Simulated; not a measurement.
**CaF2 (Fm-3m), a vibration from a frozen displacement**

All numbers below come from DFT r2SCAN, scalar-relativistic, plane waves, PAW. The runs took a 500 eV cutoff, a Γ-centred 4×4×4 mesh and Gaussian smearing (0.05 eV). No spin polarisation. Energies are free energies at this smearing, counted from the undisturbed cell; pressure is positive in compression.

The starting cell (relaxed at this level):

```xyz
12
Lattice="5.4389 0.0000 0.0000 0.0000 -5.4389 0.0000 0.0000 0.0000 -5.4389" Properties=species:S:1:pos:R:3 pbc="T T T"
Ca    0.0000    0.0000    0.0000
Ca    2.7194   -2.7194    0.0000
Ca    2.7194    0.0000   -2.7194
Ca    0.0000   -2.7194   -2.7194
F     1.3597   -1.3597   -1.3597
F     4.0792   -4.0792   -1.3597
F     4.0792   -1.3597   -4.0792
F     1.3597   -4.0792   -4.0792
F     4.0792   -4.0792   -4.0792
F     1.3597   -1.3597   -4.0792
F     1.3597   -4.0792   -1.3597
F     4.0792   -1.3597   -1.3597
```

Atom 5 (F) is moved by x along the Cartesian unit vector (0.707, 0.707, 0.000); the cell and all other atoms stay fixed. The cell's volume is 160.89 Å³; the moved atoms weigh 18.998 u together and the others 293.301 u. Some rows repeat others by symmetry and weren't run.

| x (Å) | ΔE (meV/cell) | total force on the moved atoms along the move (eV/Å) | pressure (GPa) |
| --- | --- | --- | --- |
| -0.4500 | 611.72 | 3.0324 | 1.6180 |
| -0.4050 | 484.57 | 2.6242 | 1.2949 |
| -0.3600 | 375.07 | 2.2476 | 1.0127 |
| -0.2700 | 203.66 | 1.5788 | 0.5629 |
| -0.1800 | 88.16 | 1.0008 | 0.2536 |
| -0.0900 | 21.69 | 0.4847 | 0.0733 |
| 0.0000 | 0.00 | 0.0000 | 0.0140 |
| 0.0900 | 21.69 | -0.4847 | 0.0733 |
| 0.1800 | 88.16 | -1.0008 | 0.2536 |
| 0.2700 | 203.66 | -1.5788 | 0.5629 |
| 0.3600 | 375.07 | -2.2476 | 1.0127 |
| 0.4050 | 484.57 | -2.6242 | 1.2949 |
| 0.4500 | 611.72 | -3.0324 | 1.6180 |

Question: What frequency belongs to this motion?

Answer: The force constant is k = −dF/dx = 5.385 eV/Å², from the parabola through x = -0.0900, 0 and 0.0900. In every cell the moved atoms swing against the rest, so the mass is μ = m₁m₂/(m₁ + m₂) = 17.843 u, and ν̃ = 521.5 cm⁻¹ × √(|k|/μ) = 286 cm⁻¹. The pattern needn't be a normal mode: ν̃² is then a weighted mean of the squared nonzero frequencies at the zone centre of this cell, taken without macroscopic field, so it lies between the lowest and the highest of them.

Question: How far does the harmonic law reach?

Answer: At x = -0.450 Å, kx²/2 = 545.23 meV against the computed 611.72 meV (+12.2 %): the well stiffens in this direction at large amplitude.

Question: The pressure changes with x². What does that say about the frequency under compression?

Answer: With E = k(V)x²/2, k ∝ V^(−2γ) and x scaling with the cell as V^(1/3), P − P0 = −∂E/∂V = (2γ − 2/3) ΔE/V. At x = 0.1800 Å, V(P − P0) = 160.89 × 0.23970 / 160.2 eV = 240.70 meV and ΔE = 88.16 meV, so γ = 1/3 + V(P − P0)/(2ΔE) = 1.70. This is the Grüneisen parameter of the motion under uniform scaling of the cell: shrinking the cell evenly by 1 % in volume raises the frequency by about 1.70 %.

Cost: 7 runs of about 4.1 core-minutes in all, on Arm Neoverse V2 (shared hosts).

The fluoride ion sits in a well that is nearly harmonic at small displacements and hardens further out. Point-charge electrostatics gives no positive restoring curvature at this cubic site, so the stiffness must come mainly from short-range repulsion between closed shells, chiefly against the tetrahedron of Ca neighbours. That repulsion rises steeply as the ions approach, which also accounts for the positive Grüneisen parameter of 1.70.

The symmetry of the well belongs to the chosen direction. A twofold axis of the tetrahedral site reverses this displacement, so odd terms vanish and the hardening begins at quartic order. Along a Ca–F bond a cubic term is allowed, and the two senses of motion would differ.

Moving one fluoride alone mixes the Raman-active motion of the two fluorine sublattices against each other with the infrared-active motion against calcium, and with zone-boundary modes folded in by the conventional cell. The 286 cm⁻¹ is therefore a measure of local stiffness, and its distance from either spectroscopic line is no test of the functional.
